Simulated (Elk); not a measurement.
MgO: band structure with PBEsol

**What was measured.**

From “Electronic structure of alkaline earth and post-transition metal oxides”, 2009, arxiv:0908.1581, for a bulk crystal of MgO: band gap 7.83 eV.

The system is MgO.

```xyz
2
Lattice="0.0000 2.0970 2.0970 2.0970 0.0000 2.0970 2.0970 2.0970 0.0000" Properties=species:S:1:pos:R:3 pbc="T T T"
Mg    0.0000    0.0000    0.0000
O     2.0970    2.0970    2.0970
```

The cell is a database's computed one.

```yaml
Program: Elk 11.2.3 (patched build)
Task: band structure
Functional: PBEsol
Potentials_or_basis: APW+lo
rgkmax: 8
k_mesh: 11 × 11 × 11
Occupations: fermi-dirac, width 0.05 eV
Spin: no spin polarisation
Band_path: G-X-W-K-G-L-U-W-L-K
Local_orbitals_added_to_the_species_files: "[\"Mg d\"]"
tasks: "[0, 21]"
Muffin-tin_radii: O 1.66, Mg 2.03 bohr
gmaxvr: 14
lmaxapw: 9
lmaxo: 8
nrmtscf: 1.5
nempty: 8
epspot: 1e-06
epsengy: 1e-05
maxscl: 120
tforce: yes
```

The band gap on the k mesh is 4.77 eV, direct and the band gap along the path is 4.77 eV, direct.

Levels at the corners of the path, in eV from the valence-band top:
```
point  band 5  band 6  band 7  band 8  band 9  band 10  band 11  band 12
    Γ  -17.26    0.00    0.00    0.00    4.77    15.81    15.81    15.81
    X  -15.65   -4.17   -1.38   -1.38    8.98    10.04    13.12    19.06
    W  -15.58   -3.02   -3.02   -1.82   11.62    11.62    12.28    15.60
    K  -15.62   -3.57   -2.78   -1.17   10.02    11.87    12.53    18.24
    Γ  -17.26    0.00    0.00    0.00    4.77    15.81    15.81    15.81
    L  -15.88   -4.73   -0.67   -0.67    7.84    12.66    16.43    16.43
    U  -15.62   -3.57   -2.78   -1.17   10.02    11.87    12.53    18.24
    W  -15.58   -3.02   -3.02   -1.82   11.62    11.62    12.28    15.60
    L  -15.88   -4.73   -0.67   -0.67    7.84    12.66    16.43    16.43
    K  -15.62   -3.57   -2.78   -1.17   10.02    11.87    12.53    18.24
```

Wall time 11 s on 2 threads of Arm Neoverse V2, with other jobs on the host, peak memory 0.09 GiB.

Measured gap of MgO: 7.83 eV (quoted in “Electronic structure of alkaline earth and post-transition metal oxides”, 2009, arxiv:0908.1581). This calculation gives 4.77 eV (-3.06 eV). The value is that of PBEsol, without temperature or zero-point motion. Semilocal functionals fall short of measured gaps as a rule. The cell is a database's relaxed one, not the measured one, which moves gaps too.
